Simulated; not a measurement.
## TaN: the effect of functional

Crystal: TaN.

```xyz
2
Lattice="2.9183 0.0000 0.0000 -1.4591 2.5273 0.0000 0.0000 0.0000 2.8637" Properties=species:S:1:pos:R:3 pbc="T T T"
Ta    0.0000    0.0000    1.4318
N     1.4591    0.8424    0.0000
```

The cell isn't the ideal one: volume scaled by 0.98.

Alike in all runs:

```yaml
Program: an electronic-structure code
Task: single point
Potentials_or_basis: all-electron LAPW, scalar-relativistic
Cutoff: 355 eV (chosen from the basis error)
Basis_error_allowed: 0.001 eV/atom
k_mesh: 10 × 10 × 9
Occupations: fermi-dirac, width 0.05 eV
Spin: no spin polarisation
```

```tsv
functional	pressure (GPa)
LDA	-4.6
PBEsol	2.4
r2SCAN	?
```

Task: What does the run with functional r2SCAN give?

Result: Pressure 7.4 GPa.

Time and hardware: 3 timed runs behind this (inputs of 2 atoms) needed 21 to 30 s of wall time each, on one thread of AMD EPYC 7R13 (Zen 3). The hosts were shared, and the program was a development build.
